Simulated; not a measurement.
Relax this structure to zero stress and force, keeping its symmetry:

```yaml
crystal:
  lattice:
    - [2.12593, 1.22741, 7.53072]
    - [-2.12593, 1.22741, 7.53072]
    - [0.00000, -2.45482, 7.53072]
  atoms:
    - { symbol: Cs, position: [0.26628, 0.26628, 0.26628] }
    - { symbol: Cs, position: [0.73372, 0.73372, 0.73372] }
    - { symbol: O, position: [0.00000, 0.00000, 0.00000] }
```

Level of theory: DFT PBEsol, scalar-relativistic, plane waves, PAW.

Plane waves to 420 eV, a k mesh through Γ of 12×12×12 on the computed 3-atom cell and Gaussian smearing (0.02 eV); no spin polarisation.

What does it relax to?

The volume decreases by 5.14 Å³/atom to 34.16 Å³/atom, and the energy falls by 14.0 meV/atom. Final structure:
```cif
data_structure
_symmetry_space_group_name_H-M 'P 1'
_symmetry_Int_Tables_number 1
_cell_length_a 7.4019
_cell_length_b 7.4019
_cell_length_c 7.4019
_cell_angle_alpha 32.225
_cell_angle_beta 32.225
_cell_angle_gamma 32.225
_cell_volume 102.49
loop_
_atom_site_label
_atom_site_type_symbol
_atom_site_fract_x
_atom_site_fract_y
_atom_site_fract_z
_atom_site_occupancy
Cs1 Cs 0.26153 0.26153 0.26153 1
Cs2 Cs 0.73847 0.73847 0.73847 1
O1 O 0.00000 0.00000 0.00000 1
```

Course of the relaxation (steps run on the plane waves of an earlier cell, and the basis is chosen afresh near the end, so energy and pressure can step there; trial steps that raised the energy were taken back; energies are free energies):

```csv
step,E − E_final (meV/atom),largest force component (eV/Å),P (GPa),V (Å³/atom)
1,14.0,0.235,-1.26,39.30
2,43.5,0.718,1.99,37.99
3,3.6,0.009,-0.39,37.94
4,0.6,0.043,0.01,36.71
5,-0.8,0.004,0.00,35.62
6,-1.2,0.005,0.00,35.18
7,-1.3,0.005,0.00,35.05
8,-1.3,0.001,0.00,35.01
9,0.4,0.002,-0.10,35.01
10,-0.8,0.015,0.09,33.70
11,-0.5,0.019,-0.08,34.15
12,-0.5,0.007,0.02,34.22
13,-0.5,0.001,0.00,34.16
14,0.0,0.001,-0.02,34.16
```

The PBEsol cell relaxation behind this (3 atoms in its input) took 2.6 min on one thread (processor not recorded). The program was a development build.
